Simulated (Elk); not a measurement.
Crystal: LiH.

```
CELL_PARAMETERS angstrom
0.00000 2.03675 2.03675
2.03675 0.00000 2.03675
2.03675 2.03675 0.00000
ATOMIC_POSITIONS crystal
Li 0.00000 0.00000 0.00000
H 0.50000 0.50000 0.50000
```

Base run:

| Item | Value |
| --- | --- |
| Program | Elk 11.2.3 (patched build) |
| Functional | PBE |
| Potentials or basis | APW+lo converged |
| rgkmax | 10 |
| k mesh | 11 × 11 × 11 |
| Occupations | fermi-dirac, width 0.05 eV |
| Spin | no spin polarisation |

Its results: band gap on the k mesh 3.20 eV, direct.

**Question.** The run is repeated on the same cell with these changes: functional from PBE to PBEsol; muffin-tin radii from Li 1.8, H 1.4 bohr to H 1.4, Li 1.8 bohr. What comes out?

**Answer.** Band gap on the k mesh 2.97 eV, direct.

Caveats: an odd mesh through Γ misses points on the zone boundary, where band edges often lie.

Not every run made on this cell is shown here.

Wall times with 2 atoms in the input: PBEsol single point, 41 s on 4 threads of AMD EPYC 7R43 (Zen 3); PBE single point, 45 s on 4 threads of Arm Neoverse V1. Launch command: `OMP_NUM_THREADS=4 elk`. This isn't a like-for-like benchmark. The hosts were shared, so the times are rough.
